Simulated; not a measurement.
The system is CaHg.

```
Hg Ca
1.0
     3.75465    0.00000    0.00000
     0.00000    3.75465    0.00000
     0.00000    0.00000    3.75465
Hg Ca
1 1
Cartesian
  1.8773 1.8773 1.8773
  0.0000 0.0000 0.0000
```

The cell comes from a database or a generator and needn't be the stable form of this composition.

| Item | Value |
| --- | --- |
| Program | unnamed code |
| Task | single point |
| Functional | PBE |
| Potentials or basis | built-in PAW |
| Cutoff | 420 eV (not typed: the program's choice for these potentials) |
| k mesh | 7 × 7 × 7 |
| Occupations | fermi-dirac, width 0.05 eV |
| Spin | no spin polarisation |

On this cell: pressure 1.4 GPa; largest force zero by symmetry; band gap on the k mesh none (metal or under the smearing width).

The same run follows on a disturbed copy (atoms moved at random, drawn with an rms of 0.05 Å):

```xyz
2
Lattice="3.7547 0.0000 0.0000 0.0000 3.7547 0.0000 0.0000 0.0000 3.7547" Properties=species:S:1:pos:R:3 pbc="T T T"
Hg    1.8806    1.8605    1.8621
Ca    0.0037   -0.0071   -0.0033
```

**Question.** What does the disturbed cell give?

**Answer.** The energy (extrapolated to zero smearing) moves by +0.1 meV/atom; pressure 1.4 GPa; largest force 0.032 eV/Å; band gap on the k mesh none (metal or under the smearing width).

Forces in eV/Å, atoms in the order of the input:
```
Hg   0.001  0.020  0.025
Ca  -0.001 -0.020 -0.025
```

Run times: of two timed runs behind this (PBE single point; inputs of 2 atoms), the shorter took 0.74 s of wall time and the longer 7.3 s, on 2 threads of Arm Neoverse V1. Launch command: `dft run input.yaml --threads 2 --pin off --max-ram 5120MiB --backend cpu --events-out ev --progress --plain --runs-dir out`. The hosts were shared with other jobs. The program was a development build.
